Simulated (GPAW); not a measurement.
Crystal: CuI (Marshite).

```xyz
2
Lattice="0.0000 3.0315 3.0315 3.0315 0.0000 3.0315 3.0315 3.0315 0.0000" Properties=species:S:1:pos:R:3 pbc="T T T"
I     0.0000    0.0000    0.0000
Cu    4.5473    4.5473    4.5473
```

* Program: GPAW 26.7.0
* Task: relaxation of cell and atoms
* Functional: PBEsol
* Dispersion: D3(BJ)+ATM
* Potentials or basis: PAW data sets generated in the run's folder for this functional
* Cutoff: 600 eV
* Basis: pw
* k mesh: 8 × 8 × 8
* Occupations: fermi-dirac, width 0.05 eV
* Spin: no spin polarisation

At the start: pressure -3.5 GPa; volume 27.86 Å³/atom.

**Question.** How do energy, volume and symmetry change on relaxing?

**Answer.** Over 4 steps the energy falls by 24.8 meV/atom and the volume is 25.75 Å³/atom (-7.6 %); space group F-43m (No. 216, to 0.05 Å).

Step by step:
| step | energy change (eV) | largest force (eV/Å) | pressure (GPa) | volume (Å³) |
| --- | --- | --- | --- | --- |
| 1 | 0.0000 | 0.0000 | -3.54 | 55.72 |
| 2 | -0.0148 | 0.0000 | -3.06 | 54.99 |
| 3 | -0.0486 | 0.0000 | 0.54 | 50.95 |
| 4 | -0.0496 | 0.0000 | -0.06 | 51.50 |

Final structure:
```xyz
2
Lattice="0.0000 2.9530 2.9530 2.9530 0.0000 2.9530 2.9530 2.9530 0.0000" Properties=species:S:1:pos:R:3 pbc="T T T"
I     0.0000    0.0000    0.0000
Cu    4.4296    4.4296    4.4296
```

Caveat: with this Cu data set, volumes or pressures lay over 1.5 % or 2 GPa off other programs in two to four cells of ten; the real-space grid changes only in steps as the cell moves.

The GPAW run behind this (2 atoms in its input) took 79 s of wall time on one thread of AMD EPYC 7R43 (Zen 3). The host was shared, so the time is rough.
